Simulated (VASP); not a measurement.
Input of a VASP 6.6.1 run:

The input INCAR:

```
ALGO     = Normal         # electronic algorithm
EDIFF    = 1E-7           # SCF threshold, eV
ENCUT    = 520            # plane-wave cutoff, eV
GGA      = PE             # functional
ISIF     = 2              # what is computed and relaxed
ISMEAR   = -1             # smearing method
ISPIN    = 2              # spin polarisation
LASPH    = True           # aspherical terms in the spheres
LCHARG   = True           # write CHGCAR
LELF     = True           # ELF
LMAXMIX  = 4              # l up to which the mixer works
LORBIT   = 11             # projections on sites
LREAL    = False          # projectors in reciprocal space
LVHAR    = True         
LWAVE    = False          # write WAVECAR
MAGMOM   = 1 0 0          # initial moments
NBANDS   = 22             # bands
NELM     = 100            # most SCF steps
PREC     = Accurate       # precision mode
SIGMA    = 0.05           # smearing width, eV
```

The input KPOINTS:

```
k-points
0
Gamma
  11 11 11
```

Contents of POSCAR:

```
NiO2
1.0
    1.4021288975      0.8095194964      6.9742947559
   -1.4021288975      0.8095194964      6.9742947559
    0.0000000000     -1.6190389928      6.9742947559
Ni O
1 2
Direct
    0.0000000000      0.0000000000      0.0000000000
    0.3787890000      0.3787890000      0.3787890000
    0.6212110000      0.6212110000      0.6212110000
```

Potentials or basis: VASP PAW PBE potentials, release 64 (Ni, O).

Launch:

```sh
$ cat potpaw_PBE.64/Ni/POTCAR potpaw_PBE.64/O/POTCAR > POTCAR
$ mpirun -np 1 vasp_std > vasp.out
```

Task: What does it give for the largest force?

Result: 0.041 eV/Å.

Task: Estimate the band gap on the k mesh.

Result: 1.30 eV, indirect (least direct gap 1.56 eV).

Task: Estimate the pressure.

Result: 1.3 GPa.

Forces on the atoms (eV/Å):
```
Ni   0.000  0.000  0.000
O    0.000  0.000  0.041
O    0.000  0.000 -0.041
```

Caveat: an odd mesh through Γ misses points on the zone boundary, where band edges often lie.

Timing: the PBE single point behind this (3 atoms in its input) took 13 min on one MPI rank of Intel Xeon 6975P-C (Granite Rapids). The host was shared with other jobs, which can slow a run.
